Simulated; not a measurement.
**MnPt3 under changes of volume**

One of the cells (14.830 Å³/atom); the others are scaled copies at fixed shape and fractional positions:

```xyz
4
Lattice="3.9000 0.0000 0.0000 0.0000 3.9000 0.0000 0.0000 0.0000 3.9000" Properties=species:S:1:pos:R:3 pbc="T T T"
Pt    1.9500    1.9500    0.0000
Pt    1.9500    0.0000    1.9500
Pt    0.0000    1.9500    1.9500
Mn    0.0000    0.0000    0.0000
```

- Program: an electronic-structure code
- Functional: PBEsol
- Potentials or basis: built-in PAW
- Cutoff: 420 eV (not typed: the program's choice for these potentials)
- k mesh: 7 × 7 × 7
- Occupations: fermi-dirac, width 0.05 eV
- Spin: collinear spin, ferromagnetic start
- Starting moments: [0.0, 0.0, 0.0, 4.0] μB

```tsv
volume (Å³/atom)	energy over the lowest point (meV/atom)	pressure (GPa)	moment (μB per cell)
13.940	20.67	11.7	4.17
14.237	4.90	5.4	4.19
14.533	0.00	0.0	4.20
14.830	4.66	-4.9	4.21
15.126	?	?	?
15.423	38.26	-12.9	4.22
15.720	65.27	-16.2	4.22
```

**Question.** What does the run at 15.126 Å³/atom give?

**Answer.** Energy over the lowest point 17.77 meV/atom; pressure -9.1 GPa; moment 4.21 μB per cell.

Worked out: A Birch-Murnaghan fit of order 3 (a polynomial in V^(-2/3)) to the other rows has its minimum at 14.53 Å³/atom with B0 = V·E''(V) = 253 GPa and B' = 5.3. It gives 17.73 meV/atom at 15.126 Å³/atom, against the run's 17.77, and -dE/dV = -9.1 GPa, against -9.1. A parabola through the other rows of the moment, of slope 0.016 μB per Å³/atom there, gives 4.22 μB, against the run's 4.21.

Energies are extrapolated to zero smearing.

Caveats: the PAW data sets come from PBE, with cores solved anew for the run's functional, which leaves a small shift of forces and pressure.

Run times: 7 timed runs behind this (PBEsol single point; inputs of 4 atoms) needed 6.9 to 9.5 s of wall time each (median 7.5 s), on one thread of Intel Xeon at 2.3 GHz. Launch command: `dft run input.yaml --threads 1 --pin off --max-ram 3584MiB --backend cpu --events-out ev --progress --plain --runs-dir out`. The hosts were shared, so the times are rough. The program was a development build.
